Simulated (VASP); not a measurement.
Here is a VASP 6.6.1 calculation.

The input INCAR:

```
PREC = Accurate
ENCUT = 500
EDIFF = 1E-6
ISMEAR = -1
SIGMA = 0.05
LREAL = False
LASPH = True
NELM = 120
ALGO = Normal
ISIF = 2
LWAVE = False
LCHARG = False
ISPIN = 2
MAGMOM = 0 0 0 0 4 4
LORBIT = 11
LMAXMIX = 4
GGA = PE
```

KPOINTS

```
Automatic mesh
0
Gamma
  6 6 6
```

POSCAR

```
MnSn2
1.0
   -3.3295000000      3.3295000000      2.7235000000
    3.3295000000     -3.3295000000      2.7235000000
    3.3295000000      3.3295000000     -2.7235000000
Sn Mn
4 2
Direct
    0.8377000000      0.6623000000      0.5000000000
    0.3377000000      0.8377000000      0.1754000000
    0.1623000000      0.3377000000      0.5000000000
    0.6623000000      0.1623000000      0.8246000000
    0.7500000000      0.7500000000      0.0000000000
    0.2500000000      0.2500000000      0.0000000000
```

Contents of KPOINTS_OPT:

```
path GXMGZPNZ1M,XP
20
line-mode
reciprocal
 0.0000000000  0.0000000000  0.0000000000  G
 0.0000000000  0.0000000000  0.5000000000  X

 0.0000000000  0.0000000000  0.5000000000  X
-0.5000000000  0.5000000000  0.5000000000  M

-0.5000000000  0.5000000000  0.5000000000  M
 0.0000000000  0.0000000000  0.0000000000  G

 0.0000000000  0.0000000000  0.0000000000  G
 0.4172771919  0.4172771919 -0.4172771919  Z

 0.4172771919  0.4172771919 -0.4172771919  Z
 0.2500000000  0.2500000000  0.2500000000  P

 0.2500000000  0.2500000000  0.2500000000  P
 0.0000000000  0.5000000000  0.0000000000  N

 0.0000000000  0.5000000000  0.0000000000  N
-0.4172771919  0.5827228081  0.4172771919  Z1

-0.4172771919  0.5827228081  0.4172771919  Z1
-0.5000000000  0.5000000000  0.5000000000  M

 0.0000000000  0.0000000000  0.5000000000  X
 0.2500000000  0.2500000000  0.2500000000  P
```

Potentials or basis: VASP PAW PBE potentials, release 64 (Sn, Mn).

The run is started by

```console
$ cat potpaw_PBE.64/Sn/POTCAR potpaw_PBE.64/Mn/POTCAR > POTCAR
$ mpirun -np 1 vasp_std > vasp.out
```

(1) Estimate the net moment.

(2) Predict the largest force.

(3) Predict the site moments.

(4) Predict the band gap along the path.

## Answers

(1) 4.49 μB per cell.

(2) 0.181 eV/Å.

(3) Sn -0.14; Mn +2.49 μB.

(4) none (metal or under the smearing width).

Caveat: spin-orbit coupling is left out, which moves the levels of the heavy elements.

The PBE band structure behind this (6 atoms in its input) took 8.6 min of wall time on one MPI rank of Intel Xeon Platinum 8488C (Sapphire Rapids). The host was shared, so the time is rough.
